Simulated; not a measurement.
NaS: a run of the program with trial settings.

```yaml
crystal:
  lattice:
    - [0.0, 2.86999, 2.86999]
    - [2.86999, 0.0, 2.86999]
    - [2.86999, 2.86999, 0.0]
  atoms:
    - { symbol: Na, position: [0.0, 0.0, 0.0] }
    - { symbol: S, position: [0.5, 0.5, 0.5], spin: 0.89 }
basis:
  ecutwfc: "48 Ry"
kpoints:
  mp_grid: { grid: [4, 4, 4] }
hamiltonian:
  xc: pbesol
scf:
  occupations: { method: gaussian, width: 0.1 }
  lower_state_search: "off"
  max_iter: 60
output:
  forces: true
  stress: true
  eigenvalues: true
  populations: true
magnetization:
  spin_polarized: true
```

Command:

```bash
dft run input.yaml --threads 1 --pin off --max-ram 1331MiB --backend cpu --events-out ev --progress --plain --runs-dir out
```

Output, shortened (HF is the Harris–Foulkes energy, dr2 the density residual in eV):

```text
Pseudopotential: Na, paw, valence charge 9, recommended cutoff 420 eV (normal)
Pseudopotential: S, paw, valence charge 6, recommended cutoff 420 eV (normal)
Crystal: 2 atoms, lattice volume = 47.279 Å³
Basis set: ecut = 653.0732 eV, 1807 PW (Γ), exchange–correlation on 72×72×72 points (8 copies of the dense FFT grid, shifted against one another)
Bands: 12, of which v1, the nominal top of the filled ones, is band 8 counted from 1 (7 counted from 0)
Symmetry: 48 space group operations
Space group: Fm-3m (ITA 225), of the structure as read, at distance tolerance 3.6e-5 Å
k-points: 8 of 64
PAW frozen core: Na, regenerated for the run's functional, and the local potential with it (the file was generated under x = pbe(κ = 0.804, μ = 0.2195), c = pbe(β = 0.0667))
PAW frozen core: S, regenerated for the run's functional, and the local potential with it (the file was generated under x = pbe(κ = 0.804, μ = 0.2195), c = pbe(β = 0.0667))
Initial density: superposition of atomic densities
Starting moments: Σ|m| = 0.89 μB on 1 of 2 sites
SCF iter   1: HF=-2361.831247 eV  Δρ=2.26e-2 (↑2.21e-2 ↓2.26e-2) dr2=8.30e-1  dr2_m=2.79e-3  M=0.971 μB ∫|m|=0.976 μB
spin=Collinear: Kerker preconditioning applied to the charge; magnetization (m = ρ↑ − ρ↓) channel mixes plain (no charge-response kernel on spin).
SCF iter   2: HF=-2361.626098 eV  Δρ=1.45e-2 (↑1.40e-2 ↓1.45e-2) dr2=4.10e-1  dr2_m=4.20e-4  M=0.998 μB ∫|m|=1.009 μB
SCF iter   3: HF=-2361.438093 eV  Δρ=4.28e-3 (↑4.28e-3 ↓4.09e-3) dr2=2.42e-2  dr2_m=1.12e-4  M=1.000 μB ∫|m|=1.013 μB
SCF iter   4: HF=-2361.420661 eV  Δρ=8.54e-4 (↑8.54e-4 ↓6.53e-4) dr2=1.26e-3  dr2_m=7.17e-6  M=1.000 μB ∫|m|=1.013 μB
   ...
SCF iter   8: F=-2361.420410 eV  HF=-2361.420410 eV  Δρ=8.56e-6 (↑8.56e-6 ↓3.50e-6) dr2=2.37e-8  dr2_m=1.13e-8  M=1.000 μB ∫|m|=1.013 μB
SCF iter   9: F=-2361.420410 eV  HF=-2361.420410 eV  Δρ=3.27e-6 (↑3.27e-6 ↓2.90e-6) dr2=8.65e-10  dr2_m=3.70e-9  M=1.000 μB ∫|m|=1.013 μB
SCF iter  10: F=-2361.420410 eV  HF=-2361.420410 eV  Δρ=6.51e-7 (↑6.51e-7 ↓4.16e-7) dr2=3.29e-11  dr2_m=1.20e-10  M=1.000 μB ∫|m|=1.013 μB
SCF 1 converged in 10 iterations: F = -2361.420410 eV  dr2 = 3.29e-11
SCF converged after 10 iterations
Magnetization: 1.0000 μB (8.0000 up, 7.0000 down)
Absolute magnetization: 1.0127 μB (∫|ρ↑−ρ↓|, with the PAW one-centre terms)
Per-site moments (μB) at R_I (Å): [(0.0105, 1.1838), (0.8135, 1.1838)]
Free energy (F): -2361.420410 eV
E sigma→0 (E₀):  -2361.414979 eV
Entropy (-TS):   -0.010863 eV (-5.432 meV/atom)
Fermi energy:    2.008208 eV
--- Forces (eV/Å), atoms counted from 1 ---
  atom   1  Na    -0.00000000    -0.00000000     0.00000000
  atom   2  S      0.00000000    -0.00000000     0.00000000
--- Stress (GPa, compression-positive) ---
       -1.453903      -0.000000      -0.000000
       -0.000000      -1.453903       0.000000
       -0.000000      -0.000000      -1.453903
  P = ⅓ Tr σ = -1.4539 GPa (-14.539 kbar)
```

These settings were drawn at random to show what each does; none of the numbers is a converged property of the crystal.

Wall-clock times with 2 atoms in the input: PBE single point, 2.9 s; PBEsol single point, 4.4 s. They ran on one thread (processor not recorded). Each time covers all that its run computed. The program was a development build.
